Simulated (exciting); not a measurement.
# Fitting the PBEsol energy curve of HfRu

```yaml
crystal:
  lattice:
    - [3.23300, 0.00000, 0.00000]
    - [0.00000, 3.23300, 0.00000]
    - [0.00000, 0.00000, 3.23300]
  atoms:
    - { symbol: Hf, position: [0.00000, 0.00000, 0.00000] }
    - { symbol: Ru, position: [0.50000, 0.50000, 0.50000] }
```

The cell was scaled at fixed shape and fractions and run with exciting, all-electron LAPW+lo, shipped species files, valence relativity iora*; PBEsol, k mesh 8 × 8 × 8 on the cell of 2 atoms, fermi-dirac occupations of 0.05 eV, no spin polarisation, no spin-orbit coupling. Energies are those that the program minimises, any entropy of the smearing included. For a metal such a mesh isn't converged to the digits shown.

```tsv
V (Å³/atom)	energy over the lowest row (meV/atom)
15.8824	18.29
16.2203	4.18
16.5582	0.00
16.8961	5.28
17.2340	?
17.5720	39.50
17.9099	67.34
```

Task: Fit the third-order Birch-Murnaghan form, give V0, B0 and B′, and predict the energy left open.

Result: With y = (V0/V)^(2/3), E = E0 + (9 V0 B0/16) [(y - 1)³ B′ + (y - 1)² (6 - 4y)]. Least squares through the rows shown give V0 = 16.5334 Å³/atom, E0 = 0.07 meV, B0 = 213.7 GPa (1 eV/Å³ = 160.218 GPa) and B′ = 3.78, with a largest miss of 0.09 meV, so B0 and B′ are loose. At V = 17.2340 the form with these constants gives 18.60 meV; the run gave 18.82 meV an atom.
